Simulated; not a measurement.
## CsCaBr3: pressure against volume

CsCaBr3, Pm-3m, a = 5.766 Å. The structure is a Materials Project entry; whether it is the stable form wasn't checked. The program: PBE, PAW, 420 eV, Γ-centred 4×4×4 mesh on 5 atoms, Gaussian smearing 0.02 eV; no spin polarisation. Symmetry fixes shape and atoms, so the cell is only scaled; pressure is positive in compression.

```tsv
V (Å³/atom)	P (GPa)
33.737	?
34.887	2.31
36.037	1.41
37.187	0.65
38.337	0.01
39.487	-0.53
40.637	-0.99
42.171	-1.49
```

Question: Take V0 = 38.337 Å³/atom, count pressures from its P0 = 0.01 GPa, fit the third-order Birch–Murnaghan form to the other rows, and predict the missing pressure.

Answer: With the Eulerian strain f = ½[(V0/V)^(2/3) − 1] and y = (P − P0)/[3f(1 + 2f)^(5/2)], the form is the line y = B0 + 1.5 B0 (B0′ − 4) f. Rows (f, y): 0.03244, 20.20; 0.02105, 20.00; 0.01026, 19.76; -0.00976, 19.37; -0.01905, 19.28; -0.03078, 19.04. Means f = 0.0006933, y = 19.608; Σ(Δf)² = 0.003003, ΣΔfΔy = 0.05507; the slope is their ratio. y = 19.60 + 18.34 f GPa, so B0 = 19.6 GPa and B0′ = 4 + 2 × (18.34)/(3 × 19.60) = 4.62. At V = 33.737, f = 0.04447, y = 20.416 and P = 3.38 GPa. The run gave 3.37 GPa, so the fit is 0.01 GPa too high, a small miss on the scale of the series.

Symmetry holds off the tilts and polar distortions that many cubic perovskites undergo.

Wall-clock times with 5 atoms in the input, where recorded: PBE single point (7 runs), 2.5 to 2.9 s each; PBE cell relaxation, 12 s. They ran on one thread of Intel Xeon Platinum 8375C (Ice Lake). Each time covers all that its run computed. The hosts were shared with other jobs. The program was a development build.
